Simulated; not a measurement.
InP under changes of volume

One of the cells (25.167 Å³/atom); the others are scaled copies at fixed shape and fractional positions:

```
In P
1.0
     0.00000    2.93050    2.93050
     2.93050    0.00000    2.93050
     2.93050    2.93050    0.00000
In P
1 1
Direct
  0.00000 0.00000 0.00000
  0.75000 0.75000 0.75000
```

```yaml
Program: an electronic-structure code
Functional: r2SCAN
Potentials_or_basis: all-electron LAPW, scalar-relativistic
Cutoff: 245 eV (chosen from the basis error)
Basis_error_allowed: 0.001 eV/atom
k_mesh: 8 × 8 × 8
Occupations: fermi-dirac, width 0.05 eV
Spin: no spin polarisation
```

```tsv
volume (Å³/atom)	energy over the lowest point (meV/atom)	pressure (GPa)	gap on the mesh (eV)
23.657	42.69	7.1	1.52
24.160	23.73	5.1	1.40
24.663	10.69	3.3	1.28
25.167	2.96	1.7	1.16
25.670	0.00	0.2	1.05
26.173	?	?	?
26.677	6.49	-2.2	0.82
```

What does the run at 26.173 Å³/atom give?

Energy over the lowest point 1.33 meV/atom; pressure -1.0 GPa; gap on the mesh 0.94 eV.

Worked out: A Birch-Murnaghan fit of order 3 (a polynomial in V^(-2/3)) to the other rows has its minimum at 25.76 Å³/atom with B0 = V·E''(V) = 68 GPa and B' = 4.5. It gives 1.32 meV/atom at 26.173 Å³/atom, against the run's 1.33, and -dE/dV = -1.1 GPa, against -1.0. A straight line through the other rows of the gap, of slope -5.82 eV per unit of ln V (its deformation potential), gives 0.93 eV, against the run's 0.94.

Energies are extrapolated to zero smearing.

Caveats: spin-orbit coupling is left out, which moves the levels of the heavy elements.

Cost: 5 timed runs behind this (r2SCAN single point; inputs of 2 atoms) took 22 to 23 s of wall time each (median 22 s), on one thread of Arm Neoverse N1. Launch command: `dft run input.yaml --threads 1 --pin off --max-ram 3072MiB --backend cpu --events-out ev --progress --plain --runs-dir out`. The hosts were shared with other jobs. The program was a development build.
